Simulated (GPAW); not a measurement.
Runs of GPAW 26.7.0 on TiAl. It takes space group Pm-3m (No. 221, cubic). The conventional cell has a = 3.179 Å, b = 3.179 Å, c = 3.179 Å, α = 90.00°, β = 90.00°, γ = 90.00°. Ti (site symmetry m-3m) has 8 Al at 2.75 Å as nearest neighbours. Al (site symmetry m-3m) is surrounded by 8 Ti at 2.75 Å. The cell comes from a database or a generator and needn't be the stable form of this composition.

```csv
task,level,potentials or basis,U,cell,smearing,optimizer,fmax,max steps,convergence,smearing order,gap on the mesh (eV),pressure (GPa),V0 of scaled cells (Å³/atom),relaxed volume (Å³/atom),B0 (GPa)
equation of state,PBEsol,"PAW data sets generated in the run's folder for this functional, pw",-,as given,fermi-dirac 0.05 eV,-,-,-,-,-,-,-,(d),-,118
single point,PBEsol+D4+U,"PAW data sets generated in the run's folder for this functional, pw",Ti d U = 4.5 eV,as given,fermi-dirac 0.05 eV,-,-,-,-,-,none,-0.3,-,-,-
relaxation of cell and atoms,PBEsol+D3,"PAW data sets generated in the run's folder for this functional, pw",-,relaxed,fermi-dirac 0.05 eV,BFGS,0.02 eV/Å,60,density=1e-05 forces=0.0001,-,none,0.0,-,15.27,-
equation of state,LDA,"the program's PAW data sets (release 1.2.1) made for this functional, pw",-,as given,fermi-dirac 0.05 eV,-,-,-,-,-,-,-,(b),-,125
band structure,LDA+U,"the program's PAW data sets (release 1.2.1) made for this functional, pw",Ti d U = 2 eV,"atoms moved at random, drawn with an rms of 0.15 Å",methfessel-paxton 0.1 eV,-,-,-,-,1,-,-1.2,-,-,-
band structure,PBEsol,"PAW data sets generated in the run's folder for this functional, pw",-,as given,fermi-dirac 0.05 eV,-,-,-,-,-,-,(a),-,-,-
single point,LDA,"the program's PAW data sets (release 1.2.1) made for this functional, pw",-,as given,gaussian 0.1 eV,-,-,-,-,-,none,-5.9,-,-,-
relaxation of cell and atoms,PBEsol+D4,"PAW data sets generated in the run's folder for this functional, pw",-,relaxed,fermi-dirac 0.05 eV,BFGS,0.02 eV/Å,60,density=1e-05 forces=0.0001,-,none,0.1,-,(c),-
relaxation of cell and atoms,PBEsol+D3(BJ)+ATM,"PAW data sets generated in the run's folder for this functional, pw",-,relaxed,fermi-dirac 0.05 eV,BFGS,0.02 eV/Å,60,density=1e-05 forces=0.0001,-,none,0.0,-,15.20,-
band structure,r2SCAN+U,"GPAW PAW data sets (gpaw-data 1.2.1), pw",Ti d U = 3.5 eV,as given,fermi-dirac 0.05 eV,-,-,-,-,-,-,2.2,-,-,-
relaxation of cell and atoms,PBEsol,"PAW data sets generated in the run's folder for this functional, pw",-,relaxed,fermi-dirac 0.05 eV,BFGS,0.02 eV/Å,60,density=1e-05 forces=0.0001,-,none,0.0,-,15.72,-
relaxation of cell and atoms,PBEsol+D3(BJ),"PAW data sets generated in the run's folder for this functional, pw",-,relaxed,fermi-dirac 0.05 eV,BFGS,0.02 eV/Å,60,density=1e-05 forces=0.0001,-,none,0.0,-,15.09,-
```

Alike in all rows: no spin polarisation; k mesh 8 × 8 × 8; cutoff (eV) 600.

**Question.** Fill in the values left out.

**Answer.** (a) -2.5; (b) 15.32; (c) 15.49; (d) 15.79.

Caveats: pairwise dispersion overbinds metals, which lowers pressure and volume (some runs); the real-space grid changes only in steps as the cell moves (some runs); U without spin polarisation on a metal has little footing (some runs); the U is typed as a test and isn't derived for this compound (some runs); this smearing can pin the Fermi level at a band edge (some runs); forces of over 1 eV/Å show positions far from the minimum, so gaps and moduli don't describe the material at rest (some runs); the PAW data sets were made with another functional, which shifts forces and pressure a little (some runs).

A k mesh can miss the band edges.

A gap of «none» marks a metal or a gap under the smearing width.

Not every run made on this cell is shown here.

Time and hardware: 12 timed runs behind this (inputs of 2 atoms) took 12 s to 1.8 min of wall time each (median 49 s), on one thread of various Arm Neoverse and Intel Xeon processors. Of these: LDA single point, 12 s; PBEsol band structure, 27 s; PBEsol+D4 cell relaxation, 42 s; PBEsol+D3 cell relaxation, 49 s; LDA equation of state, 63 s; LDA+U band structure, 1.8 min. This isn't a like-for-like benchmark. The hosts were shared with other jobs, which can slow a run.
